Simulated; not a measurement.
The system is ScAs.

```
CELL_PARAMETERS angstrom
0.00000 2.73200 2.73200
2.73200 0.00000 2.73200
2.73200 2.73200 0.00000
ATOMIC_POSITIONS crystal
As 0.50000 0.50000 0.50000
Sc 0.00000 0.00000 0.00000
```

- Program: an electronic-structure code
- Task: relaxation of cell and atoms
- Functional: BLYP
- Dispersion: D3(BJ)
- Potentials or basis: built-in PAW
- Cutoff: 420 eV (not typed: the program's choice for these potentials)
- k mesh: 8 × 8 × 8
- Occupations: fermi-dirac, width 0.05 eV
- Spin: no spin polarisation

At the start: volume 20.39 Å³/atom.

Question: How do energy, volume and symmetry change on relaxing?

Answer: It ends after 5 steps and the volume is 19.55 Å³/atom (-4.1 %); space group Fm-3m (No. 225, to 0.05 Å).

The path:
| step | energy change (eV) | largest force (eV/Å) | volume (Å³) |
| --- | --- | --- | --- |
| 1 | 0.0000 | 0.0000 | 40.78 |
| 2 | -0.0098 | 0.0000 | 37.93 |
| 3 | -0.0204 | 0.0000 | 39.17 |
| 4 | -0.0204 | 0.0000 | 39.10 |
| 5 | -0.0201 | 0.0000 | 39.10 |

Final structure:
```cif
data_structure
_symmetry_space_group_name_H-M 'P 1'
_symmetry_Int_Tables_number 1
_cell_length_a 3.8097
_cell_length_b 3.8097
_cell_length_c 3.8097
_cell_angle_alpha 60.000
_cell_angle_beta 60.000
_cell_angle_gamma 60.000
_cell_volume 39.10
loop_
_atom_site_label
_atom_site_type_symbol
_atom_site_fract_x
_atom_site_fract_y
_atom_site_fract_z
_atom_site_occupancy
As1 As 0.50000 0.50000 0.50000 1
Sc1 Sc 0.00000 0.00000 0.00000 1
```

Caveat: the plane-wave basis is chosen anew once the cell has moved, so the energies of steps on either side of that aren't comparable; the PAW data sets come from PBE, with cores solved anew for the run's functional, which leaves a small shift of forces and pressure.

Cost: the BLYP+D3(BJ) cell relaxation behind this (2 atoms in its input) needed 3.4 s (wall time) on 2 threads of Intel Xeon Platinum 8259CL (Skylake/Cascade Lake), with a peak memory of 0.38 GiB. Launch command: `dft run input.yaml --threads 2 --pin off --max-ram 5632MiB --backend cpu --events-out ev --progress --plain --runs-dir out`. The host was shared, and the program was a development build.
